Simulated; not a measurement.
**Property card for CaCd$_{2}$Sb$_{2}$**

Theory: DFT r2SCAN, scalar-relativistic, plane waves, PAW.

Settings: cutoff 500 eV, Γ-centred mesh 9×9×6 on the computed 5-atom cell, Gaussian smearing of 0.02 eV; no spin polarisation.

The structure is relaxed at this level of theory with its symmetry kept. Whether it is the stable form of this composition wasn't checked.

```
Ca Cd Sb
1.0
     4.68007    0.00000    0.00000
    -2.34003    4.05306    0.00000
     0.00000    0.00000    7.62846
Ca Cd Sb
1 2 2
Cartesian
  0.0000 0.0000 0.0000
  0.0000 2.7020 4.8066
  2.3400 1.3510 2.8219
  0.0000 2.7020 1.8168
  2.3400 1.3510 5.8116
```

```json
{
 "Space group": "P-3m1 (No. 164)",
 "Volume per atom": "28.94 Å³",
 "Formation energy from the elements' standard states (uncorrected)": "-0.594 eV/atom",
 "Generalised Kohn–Sham band gap": "0.53 eV, indirect from Γ to (0.000, 0.000, 0.180)",
 "Löwdin character of the top 1 eV of the valence band": "Sb 5p 88 %, unprojected 8 %",
 "Electron masses at the edge by Cartesian direction of the standard setting (m_e; degenerate bands sorted by energy; no spin-orbit coupling)": "x: 0.089; y: 0.089; z: 0.87",
 "Hole masses at the edge by Cartesian direction of the standard setting (m_e; degenerate bands sorted by energy; no spin-orbit coupling)": "x: 0.38, 0.068; y: 0.38, 0.068; z: 0.51, 0.51",
 "Bulk modulus": "44 GPa",
 "Its pressure derivative": "4.3",
 "Bader charges (e)": "Ca (1 in the cell) 1.44, Cd (2 in the cell) 0.37, Sb (2 in the cell) -1.09"
}
```

Spin-orbit coupling is left out, which matters for the bands of heavy elements.

Timing: 11 of the runs behind this took 7.2 s to 2.2 min of wall time each (median 1.7 min), on one thread (processor not recorded). Of these: r2SCAN fixed-volume relaxation (4 runs), 1.7 to 2.2 min each; r2SCAN single point, 2 min; r2SCAN cell relaxation, 2.1 min. This isn't a like-for-like benchmark. The program was a development build.
